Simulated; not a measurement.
Geometry optimisation: input, command and trajectory.

```yaml
crystal:
  lattice:
    - [0.0, 4.4031742015, -4.4031742015]
    - [4.4031742015, 4.4031742015, 0.0]
    - [4.4031742015, 0.0, -4.4031742015]
  atoms:
    - { symbol: Al, position: [0.0043339746, -0.0014446582, 0.4985553418] }
    - { symbol: Al, position: [0.0041545185, 0.5041545185, 0.4875364444] }
    - { symbol: Al, position: [0.4985553418, -0.0014446582, 0.4985553418] }
    - { symbol: Al, position: [0.4985553418, 0.5043339746, 0.4985553418] }
    - { symbol: Al, position: [0.0041545185, -0.0124635556, 1.0041545185] }
    - { symbol: Al, position: [0.0041545185, 0.5041545185, 1.0041545185] }
    - { symbol: Al, position: [0.4985553418, -0.0014446582, 1.0043339746] }
    - { symbol: Al, position: [0.4875364444, 0.5041545185, 1.0041545185] }
    - { symbol: "N", position: [0.1301249422, 0.1198750578, 0.1301249422] }
    - { symbol: "N", position: [0.125, 0.625, 0.125] }
    - { symbol: "N", position: [0.6198750578, 0.1198750578, 0.1301249422] }
    - { symbol: "N", position: [0.6198750578, 0.6301249422, 0.1301249422] }
    - { symbol: "N", position: [0.1301249422, 0.1198750578, 0.6198750578] }
    - { symbol: "N", position: [0.1301249422, 0.6301249422, 0.6198750578] }
    - { symbol: "N", position: [0.625, 0.125, 0.625] }
    - { symbol: "N", position: [0.6198750578, 0.6301249422, 0.6198750578] }
    - { symbol: B, position: [0.875, 0.375, 0.875] }
  host:
    lattice:
      - [0.0, 2.2015871008, 2.2015871008]
      - [2.2015871008, 0.0, 2.2015871008]
      - [2.2015871008, 2.2015871008, 0.0]
    atoms:
      - { symbol: Al, position: [0.0, 0.0, 0.0] }
      - { symbol: "N", position: [0.75, 0.75, 0.75] }
total_charge: 1
basis:
  ecutwfc: 420
  xc_grid: 2
kpoints:
  mp_grid: { grid: [2, 2, 2], shift: [0.0, 0.0, 0.0] }
hamiltonian:
  xc: pbe
scf:
  occupations: { method: gaussian, width: 0.01 }
output:
  forces: true
  stress: false
  eigenvalues: true
  charged_corrections:
    defect_position: [0.875, 0.375, 0.875]
    epsilon: [[8.6591, 0.0, 0.0], [0.0, 8.6591, 0.0], [0.0, 0.0, 8.6591]]
  write_density: true
  write_potential: true
  elf: true
  volumetric_format: npy
relax:
  adjacent_minimum: "off"
  f_tol: 0.025
  max_steps: 45
```

```bash
dft run input.yaml --threads 4 --pin off --max-ram 8192MiB --backend cpu --events-out ev --progress --plain --runs-dir out
```

The calculation used an electronic-structure code, DFT PBE, scalar-relativistic, plane waves, PAW.

The cell holds a point defect: B interstitial, charge +1.

Of 4 frames 3 are shown, positions in Å and forces in eV/Å; the SCF threshold varies from step to step.

```xyz
17
Lattice="0.0000 4.4032 -4.4032 4.4032 4.4032 0.0000 4.4032 0.0000 -4.4032" Properties=species:S:1:pos:R:3:forces:R:3 pbc="T T T" step=1 free_energy_over_end_meV_per_atom=13.96
Al    2.1889    0.0127   -2.2143    0.8162   -0.8162    0.8162
Al    4.3666    2.2382   -2.1650   -0.8663    0.8663    0.8663
Al    2.1889    2.1889   -4.3905    0.8162    0.8162   -0.8162
Al    4.4159    4.4159   -4.3905   -0.8162   -0.8162   -0.8162
Al    4.3666   -0.0366   -4.4398   -0.8663   -0.8663   -0.8663
Al    6.6413    2.2382   -4.4398    0.8663    0.8663   -0.8663
Al    4.4159    2.1889   -6.6175   -0.8162    0.8162    0.8162
Al    6.6413    4.3666   -6.5682    0.8663   -0.8663    0.8663
N     1.1008    1.1008   -1.1459    0.0000    0.0000    0.5147
N     3.3024    3.3024   -1.1008    0.0000    0.0000    0.0000
N     1.1008    3.2572   -3.3024    0.0000    0.5147    0.0000
N     3.3475    5.5040   -3.3024   -0.5147    0.0000    0.0000
N     3.2572    1.1008   -3.3024    0.5147    0.0000    0.0000
N     5.5040    3.3475   -3.3024    0.0000   -0.5147    0.0000
N     3.3024    3.3024   -5.5040    0.0000    0.0000    0.0000
N     5.5040    5.5040   -5.4588    0.0000    0.0000   -0.5147
B     5.5040    5.5040   -7.7056    0.0000    0.0000    0.0000
17
Lattice="0.0000 4.4032 -4.4032 4.4032 4.4032 0.0000 4.4032 0.0000 -4.4032" Properties=species:S:1:pos:R:3:forces:R:3 pbc="T T T" step=2 free_energy_over_end_meV_per_atom=2.15
Al    2.2038   -0.0022   -2.1993    0.3140   -0.3140    0.3140
Al    4.3554    2.2494   -2.1538   -0.3171    0.3171    0.3171
Al    2.2038    2.2038   -4.4054    0.3140    0.3140   -0.3140
Al    4.4009    4.4009   -4.4054   -0.3140   -0.3140   -0.3140
Al    4.3554   -0.0478   -4.4510   -0.3171   -0.3171   -0.3171
Al    6.6526    2.2494   -4.4510    0.3171    0.3171   -0.3171
Al    4.4009    2.2038   -6.6025   -0.3140    0.3140    0.3140
Al    6.6526    4.3554   -6.5570    0.3171   -0.3171    0.3171
N     1.1008    1.1008   -1.1375    0.0000    0.0000    0.2591
N     3.3024    3.3024   -1.1008    0.0000    0.0000    0.0000
N     1.1008    3.2657   -3.3024    0.0000    0.2591    0.0000
N     3.3391    5.5040   -3.3024   -0.2591    0.0000    0.0000
N     3.2657    1.1008   -3.3024    0.2591    0.0000    0.0000
N     5.5040    3.3391   -3.3024    0.0000   -0.2591    0.0000
N     3.3024    3.3024   -5.5040    0.0000    0.0000    0.0000
N     5.5040    5.5040   -5.4673    0.0000    0.0000   -0.2591
B     5.5040    5.5040   -7.7056    0.0000    0.0000    0.0000
17
Lattice="0.0000 4.4032 -4.4032 4.4032 4.4032 0.0000 4.4032 0.0000 -4.4032" Properties=species:S:1:pos:R:3:forces:R:3 pbc="T T T" step=4 free_energy_over_end_meV_per_atom=0.00
Al    2.2130   -0.0114   -2.1902   -0.0063    0.0063   -0.0063
Al    4.3489    2.2559   -2.1473    0.0067   -0.0067   -0.0067
Al    2.2130    2.2130   -4.4145   -0.0063   -0.0063    0.0063
Al    4.3918    4.3918   -4.4145    0.0063    0.0063    0.0063
Al    4.3489   -0.0543   -4.4575    0.0067    0.0067    0.0067
Al    6.6591    2.2559   -4.4575   -0.0067   -0.0067    0.0067
Al    4.3918    2.2130   -6.5934    0.0063   -0.0063   -0.0063
Al    6.6591    4.3489   -6.5505   -0.0067    0.0067   -0.0067
N     1.1008    1.1008   -1.1287    0.0000    0.0000    0.0240
N     3.3024    3.3024   -1.1008    0.0000    0.0000    0.0000
N     1.1008    3.2745   -3.3024    0.0000    0.0240    0.0000
N     3.3303    5.5040   -3.3024   -0.0240    0.0000    0.0000
N     3.2745    1.1008   -3.3024    0.0240    0.0000    0.0000
N     5.5040    3.3303   -3.3024    0.0000   -0.0240    0.0000
N     3.3024    3.3024   -5.5040    0.0000    0.0000    0.0000
N     5.5040    5.5040   -5.4761    0.0000    0.0000   -0.0240
B     5.5040    5.5040   -7.7056    0.0000    0.0000    0.0000
```

It took 2.2 s on 4 threads of Arm Neoverse V2, with other jobs on the host, peak memory 0.45 GiB.